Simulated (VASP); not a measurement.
**Pr: equation of state with PBE**

Pr:

```
Pr
1.0
    -2.09737    2.09737    2.09737
     2.09737   -2.09737    2.09737
     2.09737    2.09737   -2.09737
Pr
1
Direct
  0.00000 0.00000 0.00000
```

This isn't the form of Pr at room conditions, which is double hcp.

```
Program                : VASP 6.6.1
Task                   : equation of state
Functional             : PBE
Potentials or basis    : VASP PAW PBE potentials, release 64 (Pr)
Cutoff                 : 520 eV
k mesh                 : 9 × 9 × 9
Occupations            : fermi-dirac, width 0.05 eV
Spin                   : collinear spin, ferromagnetic start
Starting moments       : [2.0] μB
Further INCAR settings : ALGO = Normal; EDIFF = 1e-07; NBANDS = 16
```

```json
{
 "Equilibrium volume": "34.07 Å³/atom (rough: see the caveat)",
 "Bulk modulus": "18.9 GPa (rough)"
}
```

Energy against volume, from the lowest point:
| volume (Å³/atom) | energy (meV/atom) |
| --- | --- |
| 34.691 | 0.00 |
| 35.429 | 2.40 |
| 36.167 | 6.44 |
| 36.905 | 11.99 |
| 37.643 | 19.00 |
| 38.381 | 27.29 |
| 39.119 | 36.80 |

All runs of the series together: 5.1 min on 1 thread of AMD EPYC 9R45 (Zen 5), with other jobs on the host.

Caveat: the fit is doubtful: noisy points or a state that changes with volume; the magnetic or orbital state may not be the lowest; the minimum lies near or beyond the end of the volumes run. The state reached can hang on the start; a lower one may exist.
